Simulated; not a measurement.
TiO: do the settings matter for the field gradients?

Cell: a computed structure from the Materials Project (it need not be an observed phase), taken as it stands.

Space group P-62m (No. 189); a = 4.9891, c = 2.8733 Å, γ = 120.00°.

```csv
site,Wyckoff,site symmetry,x,y,z
Ti1,2d,-6..,0.6667,0.3333,0.5000
Ti3,1a,-62m,0.0000,0.0000,0.0000
O,3f,m2m,0.6056,0.6056,0.0000
```

One atom of each set is listed.

Reference run. Computed with an electronic-structure code: DFT, PBE, plane waves and PAW (field gradients read without the response of the frozen cores, which leaves them typically 4 to 6 % off), scalar-relativistic, collinear spin, 420 eV cutoff, Γ-centred 6×6×9 k-points, Fermi–Dirac smearing 0.05 eV. Start moments as typed (μB): 2 on each Ti, none on the rest.

Problem. The input is changed as follows: `hamiltonian.pseudopotentials`: {kind: paw, frozen_core: stored} → {kind: paw_fr}; `magnetization`: {spin_polarized: true} → {noncollinear: true, spin_orbit: true}; `kpoints.mp_grid.shift`: not typed → [0.5, 0.5, 0.5]. What happens to V_zz (10²¹ V/m²) and η?

Solution. 

```json
{"site": "Ti1", "V_zz reference": "-1.41", "η reference": "0.00", "V_zz changed": "-1.46", "η changed": "0.02"}
{"site": "Ti3", "V_zz reference": "1.84", "η reference": "0.00", "V_zz changed": "1.68", "η changed": "0.02"}
{"site": "O", "V_zz reference": "-1.94", "η reference": "0.27", "V_zz changed": "-1.89", "η changed": "0.27"}
```

The largest change of V_zz is on Ti3, from 1.84 to 1.68. Symmetry makes η zero on Ti1, Ti3; the changed mesh lacks the crystal's symmetry, and the η that it gives there is an artefact. SCF iterations: 12 and 16. New warnings: stress scf threshold loose, symmetry narrowed by mesh.

On the reference run: With no gap above 0.1 eV, as in a metal, the gradients converge slowly in k; expect changes of a tenth or more on a denser mesh. Semilocal functionals can leave a metal where correlation in the d or f shell opens a gap in the real compound, and that would change the values at and beside Ti. The start moments die out, and the run ends without spin.

Cost: of two timed runs behind this (inputs of 6 atoms), the shorter took 27 s of wall time and the longer 4 min, on one thread of Intel Xeon Platinum 8175M (Skylake/Cascade Lake). Launch command: `dft run input.yaml --threads 1 --pin off --max-ram 3072MiB --backend cpu --events-out ev --progress --plain --runs-dir out`. The hosts were shared, and the program was a development build.
